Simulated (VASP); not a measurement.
**SrMg3 under changes of volume**

One of the cells (29.601 Å³/atom); the others are scaled copies at fixed shape and fractional positions:

```xyz
4
Lattice="-1.8009 5.5453 2.9640 1.8009 -5.5453 2.9640 1.8009 5.5453 -2.9640" Properties=species:S:1:pos:R:3 pbc="T T T"
Sr    0.0000    0.0000    2.0506
Mg    1.8009   -2.8712    2.9190
Mg    1.8009    2.8712    2.9190
Mg    0.0000    5.5453    1.9916
```

The cell comes from a database or a generator and needn't be the stable form of this composition.

| Item | Value |
| --- | --- |
| Program | VASP 6.6.1 |
| Functional | PBE |
| Potentials or basis | VASP PAW PBE potentials, release 64 (Sr_sv, Mg) |
| Cutoff | 520 eV |
| k mesh | 9 × 9 × 9 |
| Occupations | fermi-dirac, width 0.05 eV |
| Spin | no spin polarisation |

```tsv
volume (Å³/atom)	energy over the lowest point (meV/atom)	pressure (GPa)	largest force (eV/Å)
28.393	?	?	?
28.997	2.97	1.0	0.162
29.601	0.10	0.5	0.152
30.809	0.00	-0.4	0.134
31.413	2.42	-0.8	0.126
```

Task: What does the run at 28.393 Å³/atom give?

Result: Energy over the lowest point 7.97 meV/atom; pressure 1.6 GPa; largest force 0.172 eV/Å.

Worked out: A Birch-Murnaghan fit of order 2 (a polynomial in V^(-2/3)) to the other rows has its minimum at 30.21 Å³/atom with B0 = V·E''(V) = 23 GPa at fixed shape and positions, which overstates the stiffness. It gives 7.99 meV/atom at 28.393 Å³/atom, against the run's 7.97, and -dE/dV = 1.6 GPa, against 1.6.

Energies are extrapolated to zero smearing.

Cost: 5 timed runs behind this (PBE equation of state; inputs of 4 atoms) needed 6.6 to 8.2 min of wall time each (median 7.8 min), on one MPI rank of AMD EPYC 7R43 (Zen 3). Launch command: `mpirun -np 1 vasp_std > vasp.out`. The hosts were shared, so the times are rough.
